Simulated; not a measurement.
# LaH3 (I4/mmm): a single-point run

Aim: a sound single-point run of LaH3 (I4/mmm). The structure is shown as the input types it.

Method: DFT r2SCAN, scalar-relativistic, plane waves, PAW.

1 further run of the same task is left out (it didn't finish). Runs told in other sessions of the task aren't counted.

## 1. The structure to begin with

It takes space group I4/mmm (No. 139, tetragonal). The conventional cell has a = 3.927 Å, b = 3.927 Å, c = 5.603 Å, α = 90.00°, β = 90.00°, γ = 90.00°. Around H (site symmetry -4m2) lie 4 H at 2.41 Å and 4 La at 2.41 Å. H (site symmetry 4/mmm) has 8 H at 2.41 Å in its first shell of neighbours. La (site symmetry 4/mmm) is surrounded by 8 H at 2.41 Å.

Structure file:

```
H La
1.0
    -1.96362    1.96362    2.80153
     1.96362   -1.96362    2.80153
     1.96362    1.96362   -2.80153
H La
3 1
Direct
  0.75000 0.25000 0.50000
  0.25000 0.75000 0.50000
  0.50000 0.50000 0.00000
  0.00000 0.00000 0.00000
```

## 2. The calculation

Contents of input.yaml:

```yaml
crystal:
  lattice:
    - [-1.9636243895, 1.9636243895, 2.8015290472]
    - [1.9636243895, -1.9636243895, 2.8015290472]
    - [1.9636243895, 1.9636243895, -2.8015290472]
  atoms:
    - { symbol: H, position: [0.75, 0.25, 0.5] }
    - { symbol: H, position: [0.25, 0.75, 0.5] }
    - { symbol: H, position: [0.5, 0.5, 0.0] }
    - { symbol: La, position: [0.0, 0.0, 0.0] }
basis:
  ecutwfc: "80 eV"
  ecutrho_ratio: 4
kpoints:
  mp_grid: { grid: [12, 12, 12] }
hamiltonian:
  xc: r2scan
scf:
  occupations: { method: gaussian, width: 0.05 }
  max_iter: 50
output:
  forces: true
  stress: true
```

Run with:

```bash
$ dft run input.yaml --threads 4 --pin off --max-ram 7168MiB --backend cpu --events-out ev --progress --plain --runs-dir out
```

Q: Will this input give a usable result? If not, why, and what should change?

The run converged and reported no error, with warnings (cutoff below recommended). It gives a pressure of 18 GPa, which is large; a structure far from rest gives such values too, whatever the setting.

Look at the input: basis.ecutwfc is 80 eV. The basis cutoff is far too low: the plane waves can't represent the orbitals near the cores. The potentials' recommended cutoff is 500 eV.

The test: set basis.ecutwfc to 500.

Timing: of two timed runs behind this (inputs of 4 atoms), the shorter needed 0.63 s of wall time and the longer 15 s, on 4 threads of Arm Neoverse V2. For example: r2SCAN single point, 15 s. The hosts were shared, so the times are rough. The program was a development build.
